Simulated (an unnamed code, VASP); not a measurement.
Two plane-wave programs on BN

File INCAR:

```
SYSTEM = BN
PREC     = Accurate       ! precision mode
ENCUT    = 600            ! plane-wave cutoff, eV
EDIFF    = 1E-7           ! SCF threshold, eV
ISMEAR   = 0              ! smearing method
SIGMA    = 0.1            ! smearing width, eV
LREAL    = .False.        ! projectors in reciprocal space
LASPH    = .True.         ! aspherical terms in the spheres
NELM     = 80             ! most SCF steps
ALGO     = Normal         ! electronic algorithm
ISIF     = 3              ! what is computed and relaxed
LWAVE    = .False.        ! write WAVECAR
LCHARG   = .False.        ! write CHGCAR
GGA      = PE             ! functional
IBRION   = 2              ! ionic algorithm
NSW      = 80             ! ionic steps
EDIFFG   = -0.05          ! ionic threshold
```

The input KPOINTS:

```
regular mesh
0
Gamma
  8 8 8
  0 0 0
```

Contents of POSCAR:

```
BN
1.0
    0.0000000000      1.9980130147      1.9980130147
    1.9980130147      0.0000000000      1.9980130147
    1.9980130147      1.9980130147      0.0000000000
B N
1 1
Direct
    0.0000000000      0.0000000000      0.0000000000
    0.2500000000      0.2500000000      0.2500000000
```

Input for the unnamed code:

```yaml
crystal:
  lattice:
    - [0.0, 1.9980130147, 1.9980130147]
    - [1.9980130147, 0.0, 1.9980130147]
    - [1.9980130147, 1.9980130147, 0.0]
  atoms:
    - { symbol: B, position: [0.0, 0.0, 0.0] }
    - { symbol: "N", position: [0.25, 0.25, 0.25] }
basis:
  ecutwfc: 420
kpoints:
  mp_grid: { grid: [8, 8, 8] }
hamiltonian:
  xc: pbe
scf:
  occupations: { method: gaussian, width: 0.1 }
output:
  forces: true
  stress: true
  eigenvalues: true
relax:
  adjacent_minimum: "off"
  f_tol: 0.05
  max_steps: 60
  cell: { stress_tol: 0.5 }
```

Alike in both runs: task relaxation of cell and atoms; functional PBE; k mesh 8 × 8 × 8; occupations gaussian, width 0.1 eV; no spin polarisation.

|  | VASP | unnamed code |
| --- | --- | --- |
| version | VASP 6.6.1 | unnamed code |
| potentials or method | VASP PAW PBE potentials, release 64 (B, N) | scalar-relativistic, plane waves, PAW |
| plane-wave cutoff (eV) | 600 | 420 |
| valence electrons in the cell | 8 | 8 |

|  | VASP | unnamed code | unnamed code less VASP |
| --- | --- | --- | --- |
| gap on the k mesh at the Fermi level, each at its own relaxed structure (eV) | 4.45 | 4.46 | +0.014 |
| relaxed volume (Å³/atom) | 5.96 | 5.95 | -0.006 |
| relaxed cell length with the largest relative difference (Å) | 2.564 | 2.563 | -0.0008 |
| energy change over the relaxation (meV/atom) | -503 | -499 | +3.8 |

Caveats: the volume moved by over 15 % (VASP). A k mesh can miss the band edges.
